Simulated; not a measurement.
**Debugging a calculation of MnGa4**

The input below was meant for crystalline MnGa4, with PBEsol, plane waves and PAW.

```yaml
crystal:
  lattice:
    - [-2.77186439, 2.77186439, 2.77186439]
    - [2.77186439, -2.77186439, 2.77186439]
    - [2.77186439, 2.77186439, -2.77186439]
  atoms:
    - { symbol: Mn, position: [0.0, 0.0, 0.0], spin: 0.65 }
    - { symbol: Ga, position: [0.0, 0.0, 0.5] }
    - { symbol: Ga, position: [0.0, 0.5, 0.0] }
    - { symbol: Ga, position: [0.5, 0.0, 0.0] }
    - { symbol: Ga, position: [0.5, 0.5, 0.5] }
basis:
  ecutwfc: 420
kpoints:
  mp_grid: { grid: [10, 10, 10] }
hamiltonian:
  xc: pbesol
  hubbard: { sites: [{ species: Fe, l: d, u_eff: 4.0 }] }
scf:
  occupations: { method: gaussian, width: 0.1 }
output:
  forces: true
  stress: true
  eigenvalues: true
  populations: true
magnetization:
  spin_polarized: true
```

Command:

```bash
dft run input.yaml --threads 1 --pin off --max-ram 2560MiB --backend cpu --events-out ev --progress --plain --runs-dir out
```

The program printed:

```text
Error: inconsistent input (hamiltonian.hubbard.sites[].species, crystal.atoms): hamiltonian.hubbard: Fe is not a species of this cell
```

**Question.** What is the cause?
A. Cartesian positions typed as fractional ones
B. An SCF threshold too tight for the iterations allowed
C. No spin polarisation on a magnet
D. A relaxation cut at too few steps
E. A Hubbard U on a species that isn't in the cell

**Answer.** E. The entry names no atom of the cell. The cure is the entry removed.

Mended input, as a difference (which also takes the starting moments of the reference run):

```diff
 crystal:
   atoms:
-    - { symbol: Mn, position: [0.0, 0.0, 0.0], spin: 0.65 }
+    - { symbol: Mn, position: [0.0, 0.0, 0.0], spin: 0.59 }
 hamiltonian:
-  hubbard: { sites: [{ species: Fe, l: d, u_eff: 4.0 }] }
```

With the mended input the run converges and gives a pressure of -1.85 GPa, no gap, site moments (μB) Mn +0.59.

The mended run took 51 s on 1 thread of Intel(R) Xeon(R) Processor @ 2.50GHz (Skylake/Cascade Lake) (shared host), peak memory 0.57 GiB.